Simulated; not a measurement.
# CeP2Pd2 (I4/mmm): further runs

Runs on CeP2Pd2. Level: LDA. Tasks: band structure.

Program: an electronic-structure code. These are calculated values, not measurements. Logs are shortened: lines on timing, memory, paths and dates and some standing lists are left out, and cuts for length are marked.

### 1 The structure

It takes space group I4/mmm (No. 139, tetragonal). The conventional cell has a = 4.136 Å, b = 4.136 Å, c = 10.032 Å, α = 90.00°, β = 90.00°, γ = 90.00°. Ce (site symmetry 4/mmm) is surrounded by 8 P at 3.13 Å and 8 Pd at 3.25 Å. Around Pd (site symmetry -4m2) lie 4 P at 2.49 Å. P (site symmetry 4mm) is surrounded by 1 P at 2.24 Å and 4 Pd at 2.49 Å.

The cell is a database's computed one.

### 2 Band structure, LDA, collinear spin, ferromagnetic start

input.yaml

```yaml
crystal:
  lattice:
    - [-2.06797807, 2.06797807, 5.01595997]
    - [2.06797807, -2.06797807, 5.01595997]
    - [2.06797807, 2.06797807, -5.01595997]
  atoms:
    - { symbol: Ce, position: [0.0, 0.0, 0.0], spin: 1.0 }
    - { symbol: Pd, position: [0.25, 0.75, 0.5] }
    - { symbol: Pd, position: [0.75, 0.25, 0.5] }
    - { symbol: P, position: [0.61144297, 0.61144297, 0.0] }
    - { symbol: P, position: [0.38855703, 0.38855703, 0.0] }
hamiltonian:
  xc: lda
  pseudopotentials: { kind: paw }
magnetization:
  spin_polarized: true
kpoints:
  mp_grid: { grid: [9, 9, 9] }
  band_path:
    path:
      - [[0.0, 0.0, 0.0], [0.0, 0.0, 0.5], [-0.0849872425, 0.0849872425, 0.5], [-0.2924936213, 0.2924936213, 0.2924936213], [0.0, 0.0, 0.0], [0.5, 0.5, -0.5], [0.2924936213, 0.7075063787, -0.2924936213], [0.0, 0.5, 0.0], [0.25, 0.25, 0.25], [0.5, 0.5, -0.0849872425], [0.5, 0.5, -0.5]]
      - [[0.0, 0.0, 0.5], [0.25, 0.25, 0.25]]
    npoints: 14
scf:
  occupations: { method: fermi_dirac, width: 0.05 }
  n_extra_bands: 12
output:
  forces: true
  stress: true
  eigenvalues: true
  fatbands: true
```

Potentials or basis: built-in PAW.

The run is started by

```
$ dft run input.yaml --threads 2 --pin off --max-ram 5632MiB --backend cpu --events-out ev --progress --plain --runs-dir out
```

Output:

```text
Warning: RAYON_NUM_THREADS=2 ignored (pool sized by the plan → 2); use --threads N
Ce: projections on atomic orbitals take those of the free atom [Kr 4d10] 4f1 5s2 5p6 5d1 6s2, of charge +0.00 (hamiltonian.pseudopotentials.projection_atoms); the dataset's partial waves leave at most 1.4e-5 of an orbital's norm unspanned inside its sphere
scf.n_extra_bands = 12 over 29 filled bands (N_el = 58.0): the run solves 41 bands
Engine: dft, x86_64-unknown-linux-gnu
Pseudopotentials: kind: paw
Pseudopotential: Ce, paw, valence charge 12, recommended cutoff 420 eV (normal), Ce.paw
Pseudopotential: Pd, paw, valence charge 18, recommended cutoff 420 eV (normal), Pd.paw
Pseudopotential: P, paw, valence charge 5, recommended cutoff 420 eV (normal), P.paw
Functional definition: SPW92
  exchange = slater_x
  correlation = pw_c
Crystal: 5 atoms, lattice volume = 85.804 Å³
Basis set: ecut = 420 eV, 1677 PW (Γ)
Bands: 41, of which v1, the nominal top of the filled ones, is band 29 counted from 1 (28 counted from 0)
Symmetry: 16 space group operations
Space group: I4/mmm (ITA 139), of the structure as read, at distance tolerance 4.4e-5 Å
Magnetic group: BNS 139.531 (UNI 1191), of the structure as read, at distance tolerance 4.4e-5 Å
k-points: 75 of 729
Non-local potential: Ce, projectors of the file, l = 0: 3, l = 1: 2, l = 2: 2, l = 3: 3
Non-local potential: Pd, projectors of the file, l = 0: 2, l = 1: 2, l = 2: 2, l = 3: 1
Non-local potential: P, projectors of the file, l = 0: 2, l = 1: 2, l = 2: 2
PAW form: soft (Blöchl's): semilocal exchange-correlation on the pseudo side does not see the compensation charge
PAW frozen core: Ce, regenerated for the run's functional, and the local potential with it (the file was generated under x = pbe(κ = 0.804, μ = 0.2195149727645171), c = pbe(β = 0.06672455060314922))
PAW frozen core: Pd, regenerated for the run's functional, and the local potential with it (the file was generated under x = pbe(κ = 0.804, μ = 0.2195149727645171), c = pbe(β = 0.06672455060314922))
PAW frozen core: P, regenerated for the run's functional, and the local potential with it (the file was generated under x = pbe(κ = 0.804, μ = 0.2195149727645171), c = pbe(β = 0.06672455060314922))
PAW one-centre angular grid: Ce, 590 points (default); XC on 64 Gauss nodes
PAW one-centre angular grid: Pd, 590 points (default); XC on 64 Gauss nodes
PAW one-centre angular grid: P, 110 points (default); XC on 64 Gauss nodes
Initial density: superposition of atomic densities (chi_scale 0.1, normalization cell, long waves kept (reshape's long-wave potential 0.00 eV rms))
Starting moments: Σ|m| = 1 μB on 1 of 5 sites
Initial wavefunctions: pseudopotential atomic-orbital guess
Functional: x = slater, c = lda
SCF iter   1: F=—  HF=-21560.876612 eV  |F-HF|=—  |Δ(HF+E_count)|=         —  Δρ=1.61e-1 (↑1.61e-1 ↓1.61e-1)  dr2=1.57e2  dr2_m=4.65e-1  M=0.125 μB ∫|m|=0.208 μB  β_m=0.30  ethr=3.10e-3  ⟨swp⟩=6.6  Hψ=25723  notcnv=0
Mixer restart at iter 1: flushing history
preconditioner: auto → Kerker (q_TF=auto, 2.556 Å⁻¹)  [metal: Δε(μ)=0.010 eV  Ē_g=8.281 eV  σ=0.050 eV  W_gap=0.05  n_scr=32 (ndim 8)  ℏωp=25.4 eV  f_vac=0.001  D(μ)=4.62/eV (n_scr^D=36)]
spin=Collinear: Kerker preconditioning applied to the charge; magnetization (m = ρ↑ − ρ↓) channel mixes plain (no charge-response kernel on spin).
SCF iter   2: F=—  HF=-21544.688420 eV  |F-HF|=—  |Δ(HF+E_count)|=    1.62e1  Δρ=4.32e-2 (↑4.32e-2 ↓4.28e-2)  dr2=3.87e0  dr2_m=1.97e-1  M=0.133 μB ∫|m|=0.175 μB  β_m=0.32  ethr=3.10e-3  ⟨swp⟩=4.0  Hψ=17535  notcnv=0  defer=2
SCF iter   3: F=—  HF=-21544.073052 eV  |F-HF|=—  |Δ(HF+E_count)|=   6.15e-1  Δρ=2.91e-2 (↑2.74e-2 ↓2.91e-2)  dr2=1.59e0  dr2_m=7.85e-2  M=0.147 μB ∫|m|=0.180 μB  β_m=0.55  ethr=3.10e-3  ⟨swp⟩=2.7  Hψ=9071  notcnv=0  defer=65
SCF iter   4: F=—  HF=-21543.670023 eV  |F-HF|=—  |Δ(HF+E_count)|=   4.03e-1  Δρ=7.51e-3 (↑7.51e-3 ↓4.15e-3)  dr2=1.10e-1  dr2_m=1.21e-2  M=0.252 μB ∫|m|=0.270 μB  β_m=0.78  ethr=2.75e-3  ⟨swp⟩=3.1  Hψ=11699  notcnv=0  defer=66
SCF iter   5: F=—  HF=-21543.704984 eV  |F-HF|=—  |Δ(HF+E_count)|=   3.50e-2  Δρ=4.99e-3 (↑4.99e-3 ↓2.50e-3)  dr2=6.60e-2  dr2_m=7.64e-3  M=0.365 μB ∫|m|=0.396 μB  β_m=0.89  ethr=1.89e-4  ⟨swp⟩=2.9  Hψ=12879  notcnv=0  defer=75
SCF iter   6: F=—  HF=-21543.712648 eV  |F-HF|=—  |Δ(HF+E_count)|=   7.66e-3  Δρ=1.89e-3 (↑1.89e-3 ↓1.79e-3)  dr2=2.29e-2  dr2_m=5.13e-5  M=0.456 μB ∫|m|=0.498 μB  β_m=0.90  ethr=1.14e-4  ⟨swp⟩=3.0  Hψ=11920  notcnv=0  defer=74
SCF iter   7: F=—  HF=-21543.709403 eV  |F-HF|=—  |Δ(HF+E_count)|=   3.25e-3  Δρ=6.81e-4 (↑6.81e-4 ↓6.47e-4)  dr2=3.65e-3  dr2_m=1.25e-5  M=0.454 μB ∫|m|=0.498 μB  β_m=0.93  ethr=3.95e-5  ⟨swp⟩=2.0  Hψ=9601  notcnv=0  defer=74
SCF iter   8: F=—  HF=-21543.708705 eV  |F-HF|=—  |Δ(HF+E_count)|=   6.97e-4  Δρ=3.85e-4 (↑3.85e-4 ↓1.28e-4)  dr2=1.69e-4  dr2_m=4.04e-5  M=0.455 μB ∫|m|=0.501 μB  β_m=0.97  ethr=6.29e-6  ⟨swp⟩=2.0  Hψ=9205  notcnv=0  defer=79
SCF iter   9: F=—  HF=-21543.708879 eV  |F-HF|=—  |Δ(HF+E_count)|=   1.73e-4  Δρ=8.05e-5 (↑8.05e-5 ↓1.87e-5)  dr2=6.97e-6  dr2_m=1.36e-6  M=0.449 μB ∫|m|=0.494 μB  β_m=0.98  ethr=2.92e-7  ⟨swp⟩=2.0  Hψ=10535  notcnv=0  defer=78
SCF iter  10: F=—  HF=-21543.708889 eV  |F-HF|=—  |Δ(HF+E_count)|=   1.01e-5  Δρ=1.45e-5 (↑1.45e-5 ↓8.42e-6)  dr2=7.16e-7  dr2_m=1.01e-8  M=0.448 μB ∫|m|=0.493 μB  β_m=0.99  ethr=1.20e-8  ⟨swp⟩=2.0  Hψ=10419  notcnv=0  defer=79
SCF iter  11: F=—  HF=-21543.708889 eV  |F-HF|=—  |Δ(HF+E_count)|=   1.75e-7  Δρ=9.98e-6 (↑9.98e-6 ↓4.19e-6)  dr2=4.47e-8  dr2_m=3.63e-8  M=0.448 μB ∫|m|=0.492 μB  β_m=0.99  ethr=1.23e-9  ⟨swp⟩=2.0  Hψ=10558  notcnv=0  defer=79
SCF iter  12: F=-21543.708889 eV  HF=-21543.708889 eV  |F-HF|=8.50e-9  |Δ(HF+E_count)|=   2.85e-8  Δρ=1.92e-6 (↑1.92e-6 ↓9.19e-7)  dr2=9.02e-9  dr2_m=4.51e-10  M=0.448 μB ∫|m|=0.492 μB  ethr=7.71e-11  ⟨swp⟩=6.8  Hψ=26372  notcnv=0
SCF 1 converged in 12 iterations: F = -21543.708889 eV  dr2 = 9.02e-9
NSCF: frozen V_eff on 156 k-points
SCF converged after 12 iterations
Magnetization: 0.4476 μB (29.2238 up, 28.7762 down)
Absolute magnetization: 0.4925 μB (∫|ρ↑−ρ↓|, with the PAW one-centre terms)
Spin contamination: 0.0106 ħ² per cell (⟨S²⟩ above its minimum at these occupations)
Per-site moments (μB) at R_I (Å): [(0.4355059805801549, 1.291524353085896), (-0.00632353942995231, 1.0278299779426192), (-0.006323539429952166, 1.0278299779426192), (-0.0034341196774671794, 0.9223392361555529), (-0.003434119677467338, 0.9223392361555529)]
Free energy (F): -21543.708889 eV
Harris-Foulkes:  -21543.708889 eV  (|F-HF|=8.50e-9)
Internal energy: -21543.653900 eV  (E = F + TS)
E sigma→0 (E₀):  -21543.681394 eV
Entropy (-TS):   -0.054989 eV (-10.998 meV/atom)
Fermi energy:    15.857748 eV
--- Per-component energies (eV) ---
  E_band       = -354.871052
  E_kinetic    = 1544.990707
  E_local      = -5660.433464  (includes V_loc(G=0)·N_el)
  E_nonlocal   = 477.560035
  E_hartree    = 2364.787949
  E_xc         = -682.828593
  E_vxc        = -796.426124  (∫ρ·V_xc dr)
  E_paw        = -13629.064939  (= ΣΔE_a)
  E_vpaw       = -650.133725  (= ΣTr[D̂ρ^β])
  E_aug_tail   = 0.000386  (compensation charges beyond the density's cutoff)
  E_ewald      = -5960.697502
  E_core_change = 2.031521  (= ΣΔE_core)
  E_smearing   = -0.054989  (= −TS)
  E_closure    = 0.000000  (closes the sum)
  Σ components = -21543.708889   (vs F -21543.708889, Δ=0.00e0)
--- Forces (eV/Å), atoms counted from 1 ---
  atom   1  Ce     0.00000000     0.00000000    -0.00000000
  atom   2  Pd     0.00000000     0.00000000     0.00000000
  atom   3  Pd     0.00000000     0.00000000     0.00000000
  atom   4  P      0.00000000    -0.00000000     0.33206762
  atom   5  P      0.00000000     0.00000000    -0.33206762
  max |Σ_I F_I| component: 1.67e-16 eV/Å
--- Stress (GPa, compression-positive) ---
       -9.287647       0.000000      -0.000000
        0.000000      -9.287647       0.000000
        0.000000       0.000000      -8.188648
  P = ⅓ Tr σ = -8.9213 GPa (-89.213 kbar)
--- Band table (eV; the first three rows and the last of 150) ---
  k-point 0 ↑: bands = ["-68.9878", "-68.9715", "-34.8597", "-34.8367", "-34.8216", "-34.8216", "-34.7149", "-34.7149", "-18.9222", "-1.8079", "-1.6542", "-1.6542", "2.5004", "5.7670", "8.3061", "10.3288", "10.3288", "10.8931", "11.8860", "12.1114", "12.1114", "12.5197", "12.6938", "13.5639", "13.7617", "13.7617", "14.5869", "14.5969", "14.8881", "14.8881", "16.0497", "16.0567", "16.1108", "16.1710", "16.1710", "16.8723", "16.8723", "18.0440", "18.0683", "18.7183", "20.4789"]
  k-point 1 ↑: bands = ["-68.9869", "-68.9724", "-34.8583", "-34.8380", "-34.8231", "-34.8080", "-34.7290", "-34.7138", "-18.9177", "-1.7977", "-1.7384", "-1.6873", "2.7171", "5.7619", "8.4967", "9.9911", "10.4451", "11.0714", "11.5387", "11.8048", "12.4362", "12.5312", "12.6525", "13.3297", "13.3467", "13.8425", "14.2389", "14.6118", "14.8396", "15.4593", "16.0572", "16.0998", "16.1281", "16.1463", "16.1680", "16.4298", "17.1592", "18.1865", "18.5105", "19.4817", "19.9086"]
  k-point 2 ↑: bands = ["-68.9844", "-68.9749", "-34.8548", "-34.8413", "-34.8270", "-34.7735", "-34.7646", "-34.7108", "-18.9066", "-1.8845", "-1.7736", "-1.7701", "3.1024", "5.7637", "8.8601", "9.6533", "10.7564", "10.9777", "11.3729", "11.4225", "12.1837", "12.5232", "12.7762", "12.9136", "12.9472", "13.9574", "14.0343", "14.4369", "15.0411", "15.8654", "16.0684", "16.0939", "16.1306", "16.1588", "16.1667", "16.2090", "18.2019", "18.3962", "18.5611", "18.8473", "19.6369"]
  k-point 74 ↓: bands = ["-68.9925", "-68.9771", "-34.8645", "-34.8427", "-34.8236", "-34.8234", "-34.7234", "-34.7232", "-18.7186", "-1.7612", "-1.5528", "-1.4785", "3.0327", "5.0280", "9.1617", "10.3298", "10.3327", "10.9851", "11.2340", "11.2359", "11.3639", "12.1221", "13.4074", "13.4680", "13.8349", "14.4955", "14.6159", "16.0590", "16.1411", "16.1554", "16.2420", "16.2609", "16.3941", "16.5925", "16.7634", "16.9529", "17.8813", "17.9430", "17.9434", "18.1780", "19.0470"]
```

It took 31 s on 2 threads of Intel Xeon Platinum 8488C (Sapphire Rapids), shared host; peak memory 0.78 GiB.

Results:

| Property | Result |
| --- | --- |
| Free energy | -21543.7089 eV |
| Pressure | -8.9 GPa |
| Band gap on the k mesh | none (metal or under the smearing width) |
| Net moment | 0.45 μB per cell |
| Absolute moment | 0.49 μB per cell |
| Site moments | Ce +0.44; Pd -0.01; P -0.00 μB |

Stress tensor (GPa, compression positive):
```
-9.29  0.00  0.00
 0.00 -9.29  0.00
 0.00  0.00 -8.19
```

Levels at the corners of the path, in eV from the Fermi level:
Spin up:
```
point  band 26  band 27  band 28  band 29  band 30  band 31  band 32  band 33
    Γ    -2.10    -1.27    -1.26    -0.97    -0.97     0.19     0.20     0.25
    X    -2.50    -2.37    -1.11    -0.74     0.00     0.08     0.11     0.22
    Y    -2.27    -1.97    -1.10    -0.82     0.07     0.08     0.12     0.22
    S    -1.61    -1.54    -1.18     0.04     0.11     0.16     0.26     0.32
    Γ    -2.10    -1.27    -1.26    -0.97    -0.97     0.19     0.20     0.25
    Z    -1.80    -1.27     0.03     0.10     0.10     0.10     0.26     0.29
   S1    -1.61    -1.54    -1.18     0.04     0.11     0.16     0.26     0.32
    N    -2.59    -1.75    -0.50    -0.04     0.11     0.22     0.29     0.31
    P    -2.47    -2.47    -0.89    -0.89     0.02     0.09     0.09     0.20
   Y1    -2.27    -1.97    -1.10    -0.82     0.07     0.08     0.12     0.22
    Z    -1.80    -1.27     0.03     0.10     0.10     0.10     0.26     0.29
    X    -2.50    -2.37    -1.11    -0.74     0.00     0.08     0.11     0.22
    P    -2.47    -2.47    -0.89    -0.89     0.02     0.09     0.09     0.20
```
Spin down:
| point | band 25 | band 26 | band 27 | band 28 | band 29 | band 30 | band 31 | band 32 | band 33 | band 34 |
| --- | --- | --- | --- | --- | --- | --- | --- | --- | --- | --- |
| Γ | -2.08 | -2.08 | -1.27 | -1.21 | -0.89 | -0.89 | 0.44 | 0.48 | 0.50 | 0.57 |
| X | -2.83 | -2.48 | -2.36 | -1.10 | -0.74 | 0.22 | 0.31 | 0.36 | 0.50 | 0.51 |
| Y | -2.86 | -2.26 | -1.95 | -1.09 | -0.82 | 0.29 | 0.32 | 0.37 | 0.49 | 0.51 |
| S | -3.23 | -1.60 | -1.51 | -1.15 | 0.26 | 0.36 | 0.39 | 0.52 | 0.60 | 0.68 |
| Γ | -2.08 | -2.08 | -1.27 | -1.21 | -0.89 | -0.89 | 0.44 | 0.48 | 0.50 | 0.57 |
| Z | -1.83 | -1.79 | -1.27 | 0.26 | 0.29 | 0.33 | 0.35 | 0.35 | 0.56 | 0.77 |
| S1 | -3.23 | -1.60 | -1.51 | -1.15 | 0.26 | 0.36 | 0.39 | 0.52 | 0.60 | 0.68 |
| N | -3.36 | -2.58 | -1.74 | -0.40 | 0.17 | 0.37 | 0.46 | 0.47 | 0.56 | 0.59 |
| P | -2.84 | -2.45 | -2.45 | -0.88 | -0.88 | 0.20 | 0.34 | 0.34 | 0.45 | 0.50 |
| Y1 | -2.86 | -2.26 | -1.95 | -1.09 | -0.82 | 0.29 | 0.32 | 0.37 | 0.49 | 0.51 |
| Z | -1.83 | -1.79 | -1.27 | 0.26 | 0.29 | 0.33 | 0.35 | 0.35 | 0.56 | 0.77 |
| X | -2.83 | -2.48 | -2.36 | -1.10 | -0.74 | 0.22 | 0.31 | 0.36 | 0.50 | 0.51 |
| P | -2.84 | -2.45 | -2.45 | -0.88 | -0.88 | 0.20 | 0.34 | 0.34 | 0.45 | 0.50 |

Caveat: the magnetic or orbital state may not be the lowest; spin-orbit coupling is left out, which moves the levels of the heavy elements; without U or exact exchange the f levels are misplaced, which can close gaps and shift moments and volumes; the PAW data sets come from PBE, with cores solved anew for the run's functional, which leaves a small shift of forces and pressure. The state reached can hang on the start; a lower one may exist.

(Continued in part 2 of 2.)
